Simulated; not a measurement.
InCo3N:

```xyz
5
Lattice="3.8271 0.0000 0.0000 0.0000 3.8271 0.0000 0.0000 0.0000 3.8271" Properties=species:S:1:pos:R:3 pbc="T T T"
In    0.0000    0.0000    0.0000
Co    0.0000    1.9136    1.9136
Co    1.9136    0.0000    1.9136
Co    1.9136    1.9136    0.0000
N     1.9136    1.9136    1.9136
```

The cell comes from a database or a generator and needn't be the stable form of this composition.

```yaml
Program: an electronic-structure code
Task: single point
Functional: PBE
Potentials_or_basis: all-electron LAPW, scalar-relativistic
Cutoff: 435 eV (chosen from the basis error)
Basis_error_allowed: 0.001 eV/atom
k_mesh: 7 × 7 × 7
Occupations: fermi-dirac, width 0.05 eV
Spin: collinear spin, ferromagnetic start
Starting_moments: "[0.0, 2.0, 2.0, 2.0, 0.0] μB"
```

On this cell: pressure 3.4 GPa; largest force zero by symmetry; net moment 2.81 μB per cell; site moments In -0.02; Co +0.95; N +0.11 μB; band gap on the k mesh none (metal or under the smearing width).

The same run follows on a disturbed copy (atoms moved at random, drawn with an rms of 0.05 Å):

```
CELL_PARAMETERS angstrom
3.82710 0.00000 0.00000
0.00000 3.82710 0.00000
0.00000 0.00000 3.82710
ATOMIC_POSITIONS crystal
In 0.99711 0.00322 0.98773
Co 0.00067 0.49975 0.49315
Co 0.50662 0.99060 0.51145
Co 0.48579 0.49292 0.99150
N 0.49275 0.50934 0.50497
```

Question: What changes?

Answer: The energy (extrapolated to zero smearing) moves by +17.1 meV/atom; pressure 4.3 GPa; largest force 0.999 eV/Å; net moment 2.78 μB per cell; site moments In -0.02; Co +0.94, +0.93; N +0.10 μB; band gap on the k mesh none (metal or under the smearing width).

Forces on the atoms (eV/Å):
```
In  -0.046 -0.167  0.528
Co  -0.348 -0.002 -0.074
Co  -0.224  0.760 -0.546
Co   0.312  0.170  0.663
N    0.306 -0.761 -0.571
```

Stress tensor (GPa, compression positive):
```
 4.04  0.20  0.25
 0.20  4.74 -0.04
 0.25 -0.04  4.21
```

Time and hardware: of two timed runs behind this (PBE single point; inputs of 5 atoms), the shorter needed 1.8 min of wall time and the longer 16 min, on 4 threads of Intel Xeon at 2.5 GHz (Skylake/Cascade Lake). Launch command: `dft run input.yaml --threads 4 --pin off --max-ram 14336MiB --backend cpu --events-out ev --progress --plain --runs-dir out`. The hosts were shared, and the program was a development build.
